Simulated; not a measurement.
BaTiO3

```xyz
5
Lattice="2.8483 1.6444 2.3356 -2.8483 1.6444 2.3356 0.0000 -3.2889 2.3356" Properties=species:S:1:pos:R:3 pbc="T T T"
Ba    0.0000    0.0000    0.0010
Ti    0.0000    0.0000    3.5968
O    -1.3978    0.8070    4.5721
O     0.0000   -1.6141    4.5721
O     1.3978    0.8070    4.5721
```

Atom numbers follow the list: Ba1, Ti2, O3, O4, O5.

The conventional cell has a = 5.697 Å, b = 5.697 Å, c = 7.007 Å, α = 90.00°, β = 90.00°, γ = 120.00°. Ba (atom 1) has 12 O at 2.79 to 2.92 Å as nearest neighbours. Ti (atom 2) has 6 O at 1.89 to 2.16 Å as nearest neighbours. O (atom 3) has 2 Ti at 1.89 to 2.16 Å as nearest neighbours.

The cell is the one relaxed in the Materials Project (mp-5020), not relaxed further here; entries there can be hypothetical.

No spin–orbit coupling, which matters for the heavy atoms here.

Methods: DFT, r2SCAN, all-electron LAPW, scalar-relativistic; DFT, r2SCAN, PAW with the program's default frozen-core files, scalar-relativistic.

For LAPW: a Γ-centred 6×6×6 k mesh, Fermi–Dirac smearing of 0.01 eV, basis error target 0.5 meV/atom, no spin polarisation. PAW takes a cutoff of 500 eV at this cell (files made with PBE, cores remade for this functional). The runs share mesh, smearing and spin set-up. Values come from LAPW unless marked.

```json
{
 "Pressure at this cell": "-1.85 GPa",
 "Band gap": "2.75 eV, indirect from T (0.5, 0.5, 0.5) to Γ",
 "Stress xx, yy, zz (compression positive)": "-1.92, -1.92, -1.72 GPa",
 "Largest force": "0.187 eV/Å on Ti2",
 "Smallest direct gap on the path": "3.12 eV",
 "Löwdin charges (with 0.33 e of the cell spilling out of the atomic basis, so their sizes and signs hang on that basis)": "Ba1 1.80, Ti2 1.31, O3 -0.93 e",
 "Bader charges (from the PAW run)": "Ba1 +1.58, Ti2 +2.29, O3 -1.29 e",
 "Volume per atom": "13.13 Å³"
}
```

Of two timed runs behind this (inputs of 5 atoms), the shorter took 35 s of wall time and the longer 1.8 min, on 2 threads (processor not recorded). Launch command: `dft run input.yaml --threads 2 --pin off --max-ram 6144MiB --backend cpu --events-out ev --progress --plain --runs-dir out`. The program was a development build.
